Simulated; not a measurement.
# NbW: what symmetry allows forces and stress to be

```xyz
2
Lattice="1.5305 -2.2990 0.0000 1.8033 2.4931 0.0000 0.0000 0.0000 4.7707" Properties=species:S:1:pos:R:3 pbc="T T T"
Nb    0.0000    0.0000   -0.0622
W     1.6669    0.0970    2.4476
```

Computed with DFT PBEsol, scalar-relativistic, plane waves, PAW.

Settings: cutoff 420 eV, Γ-centred mesh 14×12×8 on the computed 2-atom cell, Gaussian smearing of 0.10 eV; no spin polarisation.

This distorted cell has space group P2, with 2 operations.

Problem. Without a calculation: in which directions can each atom feel a force?

Solution. A force must be left unchanged by every operation that keeps its atom in place, so it lies in the space that those operations leave fixed. Atoms that the group maps onto each other feel forces of one size.
```json
{"atom": "Nb1", "site symmetry": "2", "operations at the site": "2", "equivalent to atom": "1", "allowed force (Cartesian)": "along (0.00, 0.00, 1.00)"}
{"atom": "W2", "site symmetry": "2", "operations at the site": "2", "equivalent to atom": "2", "allowed force (Cartesian)": "along (0.00, 0.00, 1.00)"}
```

That leaves 2 independent force components of 6, tied by 1 condition that the forces sum to zero, so 1 remains. A relaxation in this cell that keeps the symmetry moves the atoms in these directions alone.

Problem. And the stress tensor?

Solution. It must be invariant under the point group, which leaves 4 independent components: yz, xz vanish.

Problem. Do the computed values obey this?

Solution. Yes. Forces (eV/Å):
```
Nb1  0.000  0.000  0.632
W2   0.000  0.000 -0.632
```

Stress (GPa, compression positive, xx yy zz yz xz xy): -22.67 -23.68 -26.82 0.00 0.00 -4.86. The program imposes the same operations on density, forces and stress, so this confirms the analysis and is no independent test of the calculation.

Spin–orbit coupling is left out, which can shift energies with elements as heavy as these.

Time and hardware: the PBEsol single point behind this (2 atoms in its input) needed 46 s of wall time on one thread (processor not recorded). The program was a development build.
